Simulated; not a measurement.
**SrCd: enthalpy against pressure**

SrCd, Pm-3m, a = 4.044 Å. The structure is a COD entry; whether it is the stable form wasn't checked. The program: r2SCAN, PAW, 500 eV, Γ-centred 10×10×10 mesh on 2 atoms, Gaussian smearing 0.10 eV; no spin polarisation. Cell and atoms are relaxed at each pressure, and no other structure is tried, so the rows at high pressure may lie past a change of phase. y is the enthalpy over the state at zero pressure; there V0 = 33.070 Å³/atom. The pressures are the targets, met within 0.08 GPa.

```
P (GPa) y (eV/atom)
   -2.0      -0.4308
    0.0       0.0000
    2.0       0.3994
    5.0       0.9569
   10.0            ?
   20.0       3.3409
   40.0       6.0089
```

Problem. Fit y = c1 P + c2 P² + c3 P³ to the other rows, say what c1 and c2 mean, and predict the missing value.

Solution. Least squares on the rows shown. y = 0.20439 P − 0.0023864 P² + 2.5807×10⁻⁵ P³. Since dH/dP = V, c1 is V0: 0.20439 eV/GPa × 160.2 = 32.743 Å³ against 33.070; c2 = −V0/(2B0) gives B0 = 43 GPa, where a Birch–Murnaghan fit to the volumes of the same runs (not shown) gives 27 GPa: a cubic over this range folds the higher terms into c2. Above P = −c2/(3 c3) = 31 GPa the cubic's slope, the volume, would rise with pressure, so the form fails there. At P = 10.0 the fit asked for gives 1.8311 eV/atom. The run gave 1.8079 eV/atom, so the fit is 0.0232 eV/atom too high, 0.36 % of the span of the series, against an rms of 0.0067 eV/atom on the fitted rows. With a term in P⁴ added, a fit to the same known rows predicts 1.7999 eV/atom, so most of the miss is curvature that the known rows already hold. Also, this row ran on the mesh 12×12×12, its neighbour on 10×10×10, which can shift it a little.

The mesh isn't the same in all rows (10×10×10, 12×12×12).

Time and hardware: 7 of the runs behind this (inputs of 2 atoms) took 26 to 62 s of wall time each (median 41 s), on one thread of Arm Neoverse V1. Of these: r2SCAN cell relaxation, 39 s. Launch command: `dft run input.yaml --threads 1 --pin off --max-ram 2560MiB --backend cpu --events-out ev --progress --plain --runs-dir out`. The hosts were shared, so the times are rough. The program was a development build.
